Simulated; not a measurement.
## AlPt3: equation of state with PBE

AlPt3:

```
Pt Al
1.0
     3.88993    0.00000    0.00000
     0.00000    3.88993    0.00000
     0.00000    0.00000    3.88993
Pt Al
3 1
Direct
  0.50000 0.00000 0.50000
  0.50000 0.50000 0.00000
  0.00000 0.50000 0.50000
  0.00000 0.00000 0.00000
```

The cell comes from a database or a generator and needn't be the stable form of this composition.

- Program: an electronic-structure code
- Task: equation of state
- Functional: PBE
- Potentials or basis: all-electron LAPW, scalar-relativistic
- Basis error allowed: 0.001 eV/atom
- k mesh: 7 × 7 × 7
- Occupations: fermi-dirac, width 0.05 eV
- Spin: no spin polarisation

- Equilibrium volume: 15.05 Å³/atom
- Bulk modulus: 224 GPa
- Pressure derivative of the bulk modulus: 5.1

Energy against volume, from the lowest point:
| volume (Å³/atom) | energy (meV/atom) |
| --- | --- |
| 13.832 | 82.12 |
| 14.127 | 45.26 |
| 14.421 | 20.14 |
| 14.715 | 5.44 |
| 15.009 | 0.00 |
| 15.304 | 2.76 |
| 15.598 | 12.80 |

All runs of the series together: 51 s on 2 threads of AMD EPYC 9R45 96-Core Processor (Zen 5) (shared host).

Spin-orbit coupling is left out, which matters for the levels of Pt.
